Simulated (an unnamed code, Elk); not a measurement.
## Field gradients against strain in AlN

```
CELL_PARAMETERS angstrom
0.00000 1.97800 1.97800
1.97800 0.00000 1.97800
1.97800 1.97800 0.00000
ATOMIC_POSITIONS crystal
Al 0.00000 0.00000 0.00000
N 0.50000 0.50000 0.50000
```

Atoms are numbered in the order listed.

The cell comes from COD entry 1523095, which wasn't checked; take it as a given geometry.

These are results of DFT, PBE, all-electron APW+lo, Dirac cores, scalar-relativistic bands (Elk 11.2.3 with local patches), not measurements.

Sampling and basis: a Γ-centred 10×10×10 k mesh, Fermi–Dirac smearing of 0.0272 eV, R·Kmax = 8 on the mean sphere radius, lmax = 10, no spin polarisation; local orbitals for empty d or f shells were added to the species files; the unnamed code's LAPW agrees with Elk's plain run of this crystal within 0.15 eV in the gap (where the two part, Elk's levels and gaps are left out).

The strain is applied along the Cartesian axes of the cell as listed (the other components stay zero). Fractional coordinates are held (clamped ions).

The columns are Cartesian components of the electric field gradient at the nuclei, in 10²¹ V/m².

Only quantities that a quadratic follows smoothly over the whole series are listed; rougher ones are left out.

```
    εzz  Vzz at Al1  Vzz at N2
-0.0300       -1.32      -0.39
-0.0200       -0.86      -0.25
-0.0100       -0.42      -0.12
 0.0000        0.00       0.00
 0.0300        1.15       0.35
```

**Question.** Fit the series and give the gradient–strain slopes.

**Answer.** Least-squares fits y = p0 + p1 x + p2 x² to the rows give Vzz at Al1: p1 = 41.2, p2 = -95; Vzz at N2: p1 = 12.3, p2 = -25. The slopes p1 are in 10²¹ V/m² per unit strain, for clamped ions.

**Question.** One run, at εzz = 0.0200, is withheld. Predict its row.

**Answer.** The fits give 0.79, 0.24; the run gave 0.78, 0.24.

Wall time of the runs with 2 atoms in the input: unnamed code, 7.7 s. They ran on one thread of Arm Neoverse N1 or Arm Neoverse V2 (where recorded). Some hosts were shared with other jobs. The unnamed code was a development build.
